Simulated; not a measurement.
## AlGaN2 (P-4m2), frozen normal mode

These are results of an electronic-structure code, DFT r2SCAN, scalar-relativistic, plane waves, PAW, not measurements. The runs took a 500 eV cutoff, a Γ-centred 8×8×6 mesh and Gaussian smearing (0.05 eV). No spin polarisation. Energies are free energies at this smearing, counted from the undisturbed cell; pressure is positive in compression.

The undisturbed cell (relaxed at this level; it needn't be the usual structure):

```
Al Ga N
1.0
     3.13853    0.00000    0.00000
     0.00000    3.13853    0.00000
     0.00000    0.00000    4.42236
Al Ga N
1 1 2
Direct
  0.50000 0.50000 0.50000
  0.00000 0.00000 0.00000
  0.50000 0.00000 0.73908
  0.00000 0.50000 0.26092
```

A zone-centre mode of this cell is frozen in: each atom moves by x times its row below, so x is the largest displacement.
```
atom ux uy uz
 Al1  -0.005  -0.175  0.000
 Ga2  -0.004  -0.139  0.000
  N3   0.027   0.027  0.000
  N4   0.001   1.000  0.000
```

```csv
x (Å),ΔE (meV/cell),force along the mode (eV/Å),pressure (GPa)
-0.3000,978.8,6.96,7.5
-0.1500,232.2,3.15,1.8
0.0000,0.0,0.00,0.0
0.0375,14.3,-0.76,0.1
0.0750,57.2,-1.53,0.5
0.1125,129.6,-2.33,1.0
0.1875,366.6,-4.02,2.8
0.2250,534.4,-4.94,4.1
0.2625,737.7,-5.91,5.7
```

By symmetry 0.3000 repeats -0.3000, -0.2250 repeats 0.2250, 0.1500 repeats -0.1500, -0.0750 repeats 0.0750 in energy, with the opposite slope along the path.

Cost: 9 of the runs behind this (r2SCAN single point; inputs of 4 atoms) needed 15 to 25 s of wall time each (median 16 s), on 1 to 2 threads of Intel Xeon Platinum 8259CL (Skylake/Cascade Lake) or Intel Xeon at 2.5 GHz (Skylake/Cascade Lake). Launch command of the longest: `dft run input.yaml --threads 1 --pin off --max-ram 2560MiB --backend cpu --events-out ev --progress --plain --runs-dir out`. The hosts were shared, and the program was a development build.
